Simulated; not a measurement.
**LiB: what symmetry allows forces and stress to be**

```
Li B
1.0
     3.93172    0.00000    0.00000
    -1.96586    3.40497    0.00000
     0.00000    0.00000    2.98874
Li B
2 2
Direct
  0.33333 0.66667 0.27128
  0.66667 0.33333 0.72872
  0.00000 0.00000 0.23272
  0.00000 0.00000 0.76728
```

All numbers below come from an electronic-structure code, DFT PBE, scalar-relativistic, plane waves, PAW.

Settings: cutoff 420 eV, Γ-centred mesh 12×12×14 on the computed 4-atom cell, Gaussian smearing of 0.10 eV; no spin polarisation.

This distorted cell has space group P-3m1, with 12 operations.

Without a calculation: in which directions can each atom feel a force?

A force must be left unchanged by every operation that keeps its atom in place, so it lies in the space that those operations leave fixed. Atoms that the group maps onto each other feel forces of one size.
```tsv
atom	site symmetry	operations at the site	equivalent to atom	allowed force (Cartesian)
Li1	3m.	6	1	along (0.00, 0.00, 1.00)
Li2	3m.	6	1	along (0.00, 0.00, 1.00)
B3	3m.	6	3	along (0.00, 0.00, 1.00)
B4	3m.	6	3	along (0.00, 0.00, 1.00)
```

That leaves 2 independent force components of 12. A relaxation in this cell that keeps the symmetry moves the atoms in these directions alone.

And the stress tensor?

It must be invariant under the point group, which leaves 2 independent components: yz, xz, xy vanish; xx = yy.

Do the computed values obey this?

Yes. Forces (eV/Å):
```
Li1  0.000  0.000 -0.196
Li2  0.000  0.000  0.196
B3   0.000  0.000  5.905
B4   0.000  0.000 -5.905
```

Stress (GPa, compression positive, xx yy zz yz xz xy): 2.15 2.15 31.81 0.00 0.00 0.00. The program imposes the same operations on density, forces and stress, so this confirms the analysis and is no independent test of the calculation.

The PBE single point behind this (4 atoms in its input) took 14 s of wall time on one thread (processor not recorded). Launch command: `dft run input.yaml --threads 1 --pin off --max-ram 1331MiB --backend cpu --events-out ev --progress --plain --runs-dir out`. The program was a development build.
